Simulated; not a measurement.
# InP (Fm-3m): further runs

Aim: see how the results for InP move with the level of theory and the settings. Levels: B3LYP, HSE06. Tasks: relaxation of cell and atoms, single point.

All numbers are computed with an electronic-structure code; they aren't measurements. Logs are shortened: lines on timing, memory, paths and dates and some standing lists are left out, and cuts for length are marked.

### Step 1. The structure

It takes space group Fm-3m (No. 225, cubic). Conventional cell: a = 5.538 Å, b = 5.538 Å, c = 5.538 Å, α = 90.00°, β = 90.00°, γ = 90.00°. In (site symmetry m-3m) has 6 P at 2.77 Å as nearest neighbours. Around P (site symmetry m-3m) lie 6 In at 2.77 Å.

Measurements of this composition are mostly on another form, of space group No. 216.

### Step 2. Relaxation of cell and atoms, B3LYP

input reads:

```
crystal:
  lattice:
    - [0.0, 2.768834, 2.768834]
    - [2.768834, 0.0, 2.768834]
    - [2.768834, 2.768834, 0.0]
  atoms:
    - { symbol: In, position: [0.0, 0.0, 0.0] }
    - { symbol: P, position: [0.5, 0.5, 0.5] }
hamiltonian:
  xc: b3lyp
  pseudopotentials: { kind: paw }
kpoints:
  mp_grid: { grid: [4, 4, 4] }
scf:
  occupations: { method: fermi_dirac, width: 0.05 }
output:
  forces: true
  stress: true
  eigenvalues: true
relax:
  f_tol: 0.01
  max_steps: 40
  cell: { stress_tol: 0.05 }
```

Potentials or basis: built-in PAW.

The program printed:

```text
GPUs: using 1 of 1 available (devices: 1).
Engine: dft, x86_64-unknown-linux-gnu
Pseudopotentials: kind: paw
Pseudopotential: In, paw, valence charge 13, recommended cutoff 420 eV (normal), In.paw
Pseudopotential: P, paw, valence charge 5, recommended cutoff 420 eV (normal), P.paw
Functional definition: B3LYP
  parameter a0 = 0.2
  parameter ax = 0.72
  parameter ac = 0.81
  exchange = (1 - a0 - ax)*slater_x + ax*b88_x + a0*exact_x
  correlation = (1 - ac)*vwn_rpa_c + ac*lyp_c
device memory: the entry about to start is reckoned to put 0.6 GiB on a device that reports 70.1 GiB free (of which the cap on the GPU budget leaves the run 18.0 GiB)
GPU FFT provider: cuFFT
GPU libraries: cuBLAS 13.8.2, cuFFT 12.4.0, cuSOLVER 12.3.4
Crystal: 2 atoms, lattice volume = 42.454 Å³
Basis set: ecut = 420 eV, 869 PW (Γ), exchange–correlation on 54×54×54 points (8 copies of the dense FFT grid, shifted against one another)
Bands: 13, of which v1, the nominal top of the filled ones, is band 9 counted from 1 (8 counted from 0)
Symmetry: 48 space group operations
Space group: Fm-3m (ITA 225), of the structure as read, at distance tolerance 3.5e-5 Å
k-points: 8 of 64
Non-local potential: In, projectors of the file, l = 0: 2, l = 1: 2, l = 2: 2, l = 3: 2
Non-local potential: P, projectors of the file, l = 0: 2, l = 1: 2, l = 2: 2
PAW form: soft (Blöchl's): semilocal exchange-correlation on the pseudo side does not see the compensation charge
PAW frozen core: In, regenerated for the run's functional, and the local potential with it (the file was generated under x = pbe(κ = 0.804, μ = 0.2195149727645171), c = pbe(β = 0.06672455060314922))
PAW frozen core: P, regenerated for the run's functional, and the local potential with it (the file was generated under x = pbe(κ = 0.804, μ = 0.2195149727645171), c = pbe(β = 0.06672455060314922))
PAW one-centre angular grid: In, 590 points (default); XC on 64 Gauss nodes
PAW one-centre angular grid: P, 110 points (default); XC on 64 Gauss nodes
Initial density: superposition of atomic densities (neutral atoms: chi_scale 0, normalization atom), corrected by the library's trained network
Initial wavefunctions: pseudopotential atomic-orbital guess
GPU buffer pool allocated for 19683 grid points (all kernels)
GPU transforms: local potential and band sums: pruned to the plane-wave sphere, on 25×27×27
Functional: x = 0.1 slater + 0.9 b88, c = 0.19 vwn_rpa + 0.81 lyp, warm-up for x = 0.08 slater + 0.72 b88 + 0.2 exact, c = 0.19 vwn_rpa + 0.81 lyp
SCF iter   1: F=—  HF=-6367.827403 eV  |F-HF|=—  |Δ(HF+E_count)|=         —  Δρ=9.65e-3  dr2=7.31e-2  ethr=1.77e-3  ⟨swp⟩=7.5  Hψ=465  notcnv=0
preconditioner: auto → none  [insulator: Δε(μ)=0.203 eV  Ē_g=14.829 eV  σ=0.050 eV  W_gap=0.60  n_scr=14 (ndim 8)  ℏωp=24.2 eV  f_vac=0.000  D(μ)=1.24/eV (n_scr^D=14)]
iter 2 solved again at ethr=2.27e-5 eV; its pass at ethr=4.06e-4 eV (dr2=4.09e-3 eV) is discarded
SCF iter   2: F=—  HF=-6367.804312 eV  |F-HF|=—  |Δ(HF+E_count)|=   2.31e-2  Δρ=2.22e-3  dr2=4.04e-3  ethr=2.27e-5  ⟨swp⟩=3.2  Hψ=498  notcnv=0  defer=2
preconditioner: auto → Kerker (q_TF=auto, 2.365 Å⁻¹)  [metal: Δε(μ)=0.113 eV  Ē_g=14.914 eV  σ=0.050 eV  W_gap=0.46  n_scr=14 (ndim 8)  ℏωp=24.2 eV  f_vac=0.000  D(μ)=1.48/eV (n_scr^D=14)]
SCF iter   3: F=—  HF=-6367.803266 eV  |F-HF|=—  |Δ(HF+E_count)|=   1.05e-3  Δρ=1.35e-3  dr2=1.22e-3  ethr=2.25e-5  ⟨swp⟩=2.8  Hψ=199  notcnv=0  defer=2
SCF iter   4: F=—  HF=-6367.803101 eV  |F-HF|=—  |Δ(HF+E_count)|=   1.65e-4  Δρ=3.00e-4  dr2=6.14e-5  ethr=6.78e-6  ⟨swp⟩=3.4  Hψ=218  notcnv=0
SCF iter   5: F=—  HF=-6367.803111 eV  |F-HF|=—  |Δ(HF+E_count)|=   1.06e-5  Δρ=1.14e-4  dr2=3.73e-6  ethr=3.41e-7  ⟨swp⟩=3.4  Hψ=265  notcnv=0
SCF iter   6: F=—  HF=-6367.803114 eV  |F-HF|=—  |Δ(HF+E_count)|=   2.70e-6  Δρ=5.73e-5  dr2=1.59e-6  ethr=2.07e-8  ⟨swp⟩=4.0  Hψ=268  notcnv=0
SCF iter   7: F=—  HF=-6367.803114 eV  |F-HF|=—  |Δ(HF+E_count)|=   2.58e-7  Δρ=3.09e-5  dr2=3.75e-7  ethr=8.85e-9  ⟨swp⟩=2.0  Hψ=179  notcnv=0
SCF iter   8: F=—  HF=-6367.803114 eV  |F-HF|=—  |Δ(HF+E_count)|=   1.10e-7  Δρ=6.73e-6  dr2=8.00e-9  ethr=2.08e-9  ⟨swp⟩=3.5  Hψ=248  notcnv=0
SCF iter   9: F=—  HF=-6367.803114 eV  |F-HF|=—  |Δ(HF+E_count)|=   1.74e-9  Δρ=4.98e-7  dr2=7.84e-11  ethr=4.45e-11  ⟨swp⟩=4.0  Hψ=278  notcnv=0
SCF iter  10: F=-6367.803114 eV  HF=-6367.803114 eV  |F-HF|=1.82e-12  |Δ(HF+E_count)|=  1.09e-10  Δρ=1.09e-7  dr2=5.47e-12  ethr=1.00e-12  ⟨swp⟩=3.5  Hψ=231  notcnv=0
SCF 1 converged in 10 iterations: F = -6367.803114 eV  dr2 = 5.47e-12
device memory: the entry about to start is reckoned to put 1.2 GiB on a device that reports 70.0 GiB free (of which the cap on the GPU budget leaves the run 18.0 GiB)
GPU FFT provider: cuFFT
GPU libraries: cuBLAS 13.8.2, cuFFT 12.4.0, cuSOLVER 12.3.4
[... 208 lines left out ...]
preconditioner: auto → none  [insulator: Δε(μ)=0.814 eV  Ē_g=17.588 eV  σ=0.050 eV  W_gap=0.63  n_scr=14 (ndim 8)  ℏωp=23.9 eV  f_vac=0.000  D(μ)=1.17/eV (n_scr^D=8)]
SCF iter   2: F=—  HF=-6371.599937 eV  |F-HF|=—  |Δ(HF+E_count)|=   5.70e-7  Δρ=1.41e-5  dr2=1.19e-8  ethr=3.20e-10  ⟨swp⟩=3.0  Hψ=219  notcnv=0
iter 3 solved again at ethr=3.93e-12 eV; its pass at ethr=6.49e-11 eV (dr2=7.07e-10 eV) is discarded
SCF iter   3: F=—  HF=-6371.599937 eV  |F-HF|=—  |Δ(HF+E_count)|=   1.92e-7  Δρ=3.03e-6  dr2=1.05e-9  ethr=3.93e-12  ⟨swp⟩=2.5  Hψ=404  notcnv=0
eigensolver tolerance schedule calibrated: the retry pair's looser diagonalisation under-reported the residual by θ = 0.15 (0.12/decade); ethr = c·dr2/N_el runs at the constant in force after the calibration composes with the one it found (an armed cap, an earlier calibration), c = 6.4e-2
SCF iter   4: F=—  HF=-6371.599937 eV  |F-HF|=—  |Δ(HF+E_count)|=   8.14e-9  Δρ=3.95e-7  dr2=2.29e-10  ethr=2.97e-12  ⟨swp⟩=4.0  Hψ=266  notcnv=0
SCF iter   5: F=—  HF=-6371.599937 eV  |F-HF|=—  |Δ(HF+E_count)|=  9.28e-11  Δρ=1.35e-7  dr2=2.02e-10  ethr=1.00e-12  ⟨swp⟩=2.0  Hψ=177  notcnv=0
SCF iter   6: F=—  HF=-6371.599937 eV  |F-HF|=—  |Δ(HF+E_count)|=   1.91e-8  Δρ=8.57e-7  dr2=1.95e-10  ethr=1.00e-12  ⟨swp⟩=6.1  Hψ=412  notcnv=0
SCF iter   7: F=-6371.599937 eV  HF=-6371.599937 eV  |F-HF|=9.09e-13  |Δ(HF+E_count)|=  1.16e-10  Δρ=3.73e-8  dr2=9.35e-13  ethr=1.00e-12  ⟨swp⟩=3.0  Hψ=219  notcnv=0
SCF 14 converged in 7 iterations: F = -6371.599937 eV  dr2 = 9.35e-13
hybrid outer 1: dexx = +4.016e-7 eV, tail = 3.49e-9 eV
GPU FFT provider: cuFFT
GPU libraries: cuBLAS 13.8.2, cuFFT 12.4.0, cuSOLVER 12.3.4
GPU buffer pool allocated for 19683 grid points (all kernels)
GPU transforms: local potential and band sums: pruned to the plane-wave sphere, on 25×27×27
Exchange kernel: α = 0.2000, full range, Wigner–Seitz truncation, v(0) = 6870.0618 eV·Å³, q-mesh 4×4×4, nearest image of the exchange supercell L = 15.80 Å, pair-density grid 15×15×15, without the augmentation charges, whose exchange is taken in its separable form by FFT convolution over the k-point mesh (sized by the pseudopotential files, 24×24×24 at the most), smooth part of the exact exchange by density-matrix convolution in up to 1.12 GiB of GPU memory as planned if the GPU has room (build and FFT work areas not counted)
Frozen-core exchange: fock
SCF iter   1: F=—  HF=-6371.599937 eV  |F-HF|=—  |Δ(HF+E_count)|=         —  Δρ=3.19e-7  dr2=4.02e-11  ethr=9.71e-11  ⟨swp⟩=12.9  Hψ=471  notcnv=0
SCF iter   2: F=-6371.599937 eV  HF=-6371.599937 eV  |F-HF|=0.00e0  |Δ(HF+E_count)|=  1.00e-11  Δρ=1.08e-7  dr2=2.00e-12  ethr=1.00e-12  ⟨swp⟩=2.2  Hψ=180  notcnv=0
SCF 15 converged in 2 iterations: F = -6371.599937 eV  dr2 = 2.00e-12
  Residual-converged pass: ⟨swp⟩=4.9  Hψ=339  notcnv=0  max |occ|·‖R‖ = 9.0e-9 eV (tolerance 1.0e-8 eV)  dr2=2.12e-12  dr2_onsite=4.05e-13  max |Δocc| = 5.0e-14
hybrid outer 2: dexx = +1.147e-11 eV, tail = 5.14e-12 eV, Δε = 2.02e-5 eV (about 1.01e-6 eV left of the loop's levels)
relax step   5: F+E_penalty+E_count = -6371.59993745 eV  Δ(F+E_penalty+E_count) = -2.320e-4 eV  max|allowed force component| = 5.259e-30 eV/Å  Δτ_max = 0.0000 Å  P = +0.006 GPa  Ω = 43.591 Å³  stress off target by 6.33e-3 GPa  SCF on the basis re-selected at this cell (its energy is not comparable with the rows above)  (9 SCF iters)
basis re-selected at this cell: Δ(F+E_penalty+E_count) = -2.320e-4 eV, ΔP = +0.004 GPa vs the last step (what re-selecting the basis moved, of the pressure what is left beyond the Pulay correction that the steps carried, after the strain that the cell walked since its last selection, with what the two solves' SCF thresholds leave and, on support functions, any second-order correction that the steps lacked; it is no measure of the basis error at this ecutwfc). This SCF's stress stands 6.33e-3 GPa from its target on what of the cell is left free (relax.cell.stress_tol is 5.00e-2 GPa) and its largest allowed force component is 5.26e-30 eV/Å (relax.f_tol is 1.00e-2 eV/Å): within both
hybrid SCF converged: 2 outer / 9 inner (+0 warm-up), last move |dexx| = 1.15e-11 eV, tail = 5.14e-12 eV
Stability not checked: this state was not tested for a lower state beside it, because the functional holds exact exchange (a hybrid, or Hartree-Fock), whose exchange loop this test does not read (fock_operator; see scf.lower_state_search)
Free energy (F): -6371.599937 eV
Frozen-core exchange: fock
Harris-Foulkes:  -6371.599937 eV  (|F-HF|=0.00e0)
Internal energy: -6371.591621 eV  (E = F + TS)
E sigma→0 (E₀):  -6371.595779 eV
Entropy (-TS):   -0.008316 eV (-4.158 meV/atom)
Fermi energy:    8.965717 eV
--- Per-component energies (eV) ---
  E_band       = -45.451401
  E_kinetic    = 313.336008
  E_local      = -1213.726354  (includes V_loc(G=0)·N_el)
  E_nonlocal   = 401.778286
  E_hartree    = 476.135739
  E_xc         = -224.584433
  E_vxc        = -128.320134  (∫ρ·V_xc dr)
  E_exx        = -37.970597  (= α·E_x^exact, valence–valence)
  E_paw        = -4757.913680  (= ΣΔE_a)
  E_vpaw       = -294.849504  (= ΣTr[D̂ρ^β])
  E_aug_tail   = 0.000030  (compensation charges beyond the density's cutoff)
  E_ewald      = -1328.873604
  E_core_change = 0.226984  (= ΣΔE_core)
  E_smearing   = -0.008316  (= −TS)
  E_closure    = -0.000000  (closes the sum)
  Σ components = -6371.599937   (vs F -6371.599937, Δ=9.09e-13)
--- Forces (eV/Å), atoms counted from 1 ---
  atom   1  In     0.00000000     0.00000000    -0.00000000
  atom   2  P     -0.00000000     0.00000000     0.00000000
  max |Σ_I F_I| component: 6.31e-30 eV/Å
--- Stress (GPa, compression-positive) ---
        0.006329      -0.000000       0.000000
       -0.000000       0.006329       0.000000
        0.000000      -0.000000       0.006329
  P = ⅓ Tr σ = 0.0063 GPa (0.063 kbar)
--- Band table (eV; the first three rows and the last of 8) ---
  k-point 0: bands = ["-7.5022", "-7.5022", "-7.4750", "-7.4750", "-7.4750", "-4.3377", "8.2678", "8.2678", "8.2678", "9.7540", "17.0672", "17.0672", "17.0672"]
  k-point 1: bands = ["-7.5282", "-7.5282", "-7.4764", "-7.4418", "-7.4418", "-3.5496", "4.2320", "8.4728", "8.4728", "12.3139", "14.7303", "14.7303", "15.1777"]
  k-point 2: bands = ["-7.5577", "-7.5577", "-7.4808", "-7.4054", "-7.4054", "-2.1724", "1.4370", "8.9401", "8.9401", "12.2544", "13.0148", "13.0148", "14.8193"]
  k-point 7: bands = ["-7.6900", "-7.5075", "-7.4527", "-7.4527", "-7.3782", "-1.0726", "3.5035", "4.5754", "4.5754", "11.7944", "14.2136", "16.7388", "16.7388"]
--- Relaxed structure (4 steps of the walk, 4 accepted, 1 SCFs on fresh bases) ---
  F+E_penalty+E_count = -6371.59993745 eV   max|allowed force component| = 5.259e-30 eV/Å   (the final SCF, on the basis selected at the relaxed cell)
  cell:  # Å, volume = 43.5906 Å³
    - [3.8215290246716945e-35, 2.7933215490228043, 2.7933215490228043]
    - [2.7933215490228043, 3.3120111522862407e-34, 2.7933215490228043]
    - [2.7933215490228043, 2.7933215490228043, -6.369021732078417e-35]
  atoms:
    - { symbol: In, position: [-1.5849676230246132e-37, 1.864709634577709e-47, 6.339870491596907e-37] }
    - { symbol: P, position: [0.5000000000000001, 0.5000000000000001, 0.5000000000000001] }
```

It took 51 s on 1 × NVIDIA H100 80GB HBM3 with 2 threads of AMD EPYC 7R13 (Zen 3), shared host; peak memory 1.5 GiB.

Results:

```
Free energy                            : -6371.5999 eV
Relaxed volume                         : 21.80 Å³/atom
Relaxed cell                           : a = 3.950 Å, b = 3.950 Å, c = 3.950 Å, α = 60.00°, β = 60.00°, γ = 60.00°
Space group after relaxing (to 0.05 Å) : Fm-3m (No. 225)
Energy gained by relaxing              : 3.6 meV/atom
Ionic steps                            : 5
Pressure after relaxing                : 0.0 GPa
Band gap on the k mesh                 : none (metal or under the smearing width)
```

The path:
```csv
step,energy change (eV),largest force (eV/Å),volume (Å³)
1,0.0000,0.0000,42.45
2,-0.0030,0.0000,44.45
3,-0.0069,0.0000,43.63
4,-0.0069,0.0000,43.59
5,-0.0071,0.0000,43.59
```

Final structure:
```
CELL_PARAMETERS angstrom
0.00000 2.79332 2.79332
2.79332 0.00000 2.79332
2.79332 2.79332 0.00000
ATOMIC_POSITIONS crystal
In 0.00000 0.00000 0.00000
P 0.50000 0.50000 0.50000
```

Caveat: the k mesh is coarse (spacing up to 0.49 Å⁻¹), so the values aren't converged, least of all with exact exchange; the plane-wave basis is chosen anew once the cell has moved, so the energies of steps on either side of that aren't comparable; the PAW data sets come from PBE, with cores solved anew for the run's functional, which leaves a small shift of forces and pressure.

(Part 1 of 3 ends here.)
